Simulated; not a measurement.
AlP with an Al vacancy: Gradients around a point defect

Defect: an Al vacancy, cell charge -3, 53 atoms; a supercell of AlP (zinc blende type, F-43m) built from a structure deposited in the COD (the entry's cell lengths or inner coordinates differ somewhat from later room-temperature determinations), with all atoms left at the host's positions.

Space group F-43m (No. 216); a = 16.3530 Å.

| site | Wyckoff | site symmetry | x | y | z |
| --- | --- | --- | --- | --- | --- |
| Al1 | 48h | ..m | 0.1667 | 0.0000 | 0.1667 |
| Al4 | 16e | .3m | 0.3333 | 0.8333 | 0.1667 |
| Al8 | 16e | .3m | 0.6667 | 0.6667 | 0.3333 |
| Al14 | 24f | 2.mm | 0.5000 | 0.6667 | 0.5000 |
| P27 | 16e | .3m | 0.0833 | 0.9167 | 0.0833 |
| P28 | 24g | 2.mm | 0.2500 | 0.9167 | 0.2500 |
| P32 | 48h | ..m | 0.5833 | 0.7500 | 0.4167 |
| P40 | 16e | .3m | 0.4167 | 0.5833 | 0.4167 |
| P53 | 4c | -43m | 0.7500 | 0.2500 | 0.7500 |

One atom of each set is listed; the run and its k-mesh use a cell of 53 atoms with edges of 11.56, 11.56, 11.56 Å.

The vacancy sits at fractional position (0.0000, 0.0000, 0.0000).

All values are calculated (DFT, PBE, plane waves and PAW, scalar-relativistic, 420 eV cutoff, Γ-centred 2×2×2 k-points, Fermi–Dirac smearing 0.01 eV, cell charge -3), not measured.

C_Q = eQV_zz/h, which is 24.18 MHz for Q = 1 b and V_zz = 10²¹ V/m²; η = (V_xx − V_yy)/V_zz.

Moments used: Q(27Al) = 146.6 mb. A dash for C_Q marks nuclei without such a moment.

Problem. List the sites by distance from the defect with their parameters.

Solution. The run is not spin-polarised.

```
site  atoms alike  distance (Å)  to the next image (Å)  V_zz (10²¹ V/m²)     η  C_Q (MHz)
 P27            4          2.36                   9.73             -5.38  0.00          –
 Al1           12          3.85                   7.71             -1.09  0.53      -3.86
 P32           12          4.52                   8.06              0.93  0.11          –
Al14            6          5.45                   8.62             -0.18  0.73     -0.644
 P28            6          5.94                   5.94             -2.02  0.33          –
 Al4            4          6.68                   6.68              0.33  0.00       1.18
 Al8            4          6.68                   6.68              0.27  0.00      0.963
 P40            4          7.08                   7.08            -0.100  0.00          –
 P53            1          7.08                   7.08              0.00     –          –
```

In the pure host every site is cubic and has no gradient, so all of these come from the defect and its images.

The defect repeats with the cell of 53 atoms, so it feels its images. P28, Al4, Al8, P40 and P53 lie about as near to a second image as to the first, so V_zz and η there (zeros too) aren't those beside a lone defect. The gap on the mesh is only 0.17 eV, so the electronic state itself may be unsound. A uniform background compensates the cell's charge. With a gap of 0.2 eV on this mesh, small gradients can still move by 0.1 × 10²¹ V/m² or more as the k-mesh gets denser. The neighbours have not yet relaxed around the defect (largest force 1.2 eV/Å), and relaxing can change the values around it severalfold.

The run behind this (53 atoms in its input) took 70 s of wall time on one thread of Arm Neoverse V1, with a peak memory of 1.5 GiB. Launch command: `dft run input.yaml --threads 1 --pin off --max-ram 3072MiB --backend cpu --events-out ev --progress --plain --runs-dir out`. The machine was shared with other jobs. The program was a development build.
